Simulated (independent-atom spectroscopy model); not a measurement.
Simulated survey. Each area is atoms × Dirac-Hartree-Slater cross section × dipole angular factor (unpolarised light) × TPP-2M mean free path, with flat transmission and tabulated elemental binding energies, so there are no chemical shifts. The TPP-2M gap parameter is set to 0, which shortens the paths if the solid is an insulator. At this photon energy non-dipole terms are ignored and TPP-2M is extrapolated. Listed are full shells bound by more than 14 eV, with kinetic energy above 150 eV and area above 1 % of the strongest (a doublet is listed only if both partners pass the cuts on binding and kinetic energy, and then whole if its stronger partner passes 1 %); Auger lines and the 2s levels of N, O and F are left out, and shallow levels are bands in real solids. Conditions: photon energy 9251.7 eV, 60° between source and analyser; density 7.692 g/cm³.

Q: Which composition gives this spectrum?

```
binding energy (eV)  relative intensity
               16.8                 1.1
               19.3                0.64
               34.3                 1.0
               47.3                 1.8
               50.5                 1.1
               81.4                 2.2
              102.5                 1.9
              105.3                 1.4
              120.8                 5.7
              124.9                 3.1
              180.1                11.2
              196.0                 6.9
              205.8                 4.0
              274.7                 5.4
              307.2                 1.8
              311.9                 1.3
              496.5                11.2
              521.3                 6.4
              628.1                11.2
              836.0                 9.5
              853.0                 7.0
             1128.0                30.0
             1209.0                17.4
             1217.0                38.0
             1248.1                20.9
             1362.0                20.5
             1414.6                65.3
             3004.0                54.3
             3146.0                30.7
             3412.0                43.2
             5483.0               100.0
             5891.0                53.9
             6266.0                41.6
```

In this model the signal per atom, relative to the largest, is 1.00 for the peak at 5483.0, 0.543 for the peak at 3004.0, 0.218 for the peak at 1414.6.

A. LaGe₃Rh
B. La₃Ge₄Rh₄
C. LaGe₂Rh₂
D. La₂Ge₅Rh₃

A: A. Assignments: 16.8 La 5p3/2, 19.3 La 5p1/2, 34.3 La 5s, 47.3 Rh 4p3/2, 50.5 Rh 4p1/2, 81.4 Rh 4s, 102.5 La 4d5/2, 105.3 La 4d3/2, 120.8 Ge 3p3/2, 124.9 Ge 3p1/2, 180.1 Ge 3s, 196.0 La 4p3/2, 205.8 La 4p1/2, 274.7 La 4s, 307.2 Rh 3d5/2, 311.9 Rh 3d3/2, 496.5 Rh 3p3/2, 521.3 Rh 3p1/2, 628.1 Rh 3s, 836.0 La 3d5/2, 853.0 La 3d3/2, 1128.0 La 3p3/2, 1209.0 La 3p1/2, 1217.0 Ge 2p3/2, 1248.1 Ge 2p1/2, 1362.0 La 3s, 1414.6 Ge 2s, 3004.0 Rh 2p3/2, 3146.0 Rh 2p1/2, 3412.0 Rh 2s, 5483.0 La 2p3/2, 5891.0 La 2p1/2, 6266.0 La 2s. Intensity over signal per atom gives La 100.0/1.00 ≈ 100, Rh 54.3/0.543 ≈ 100, Ge 65.3/0.218 ≈ 300, in the ratio 1 : 1 : 3.
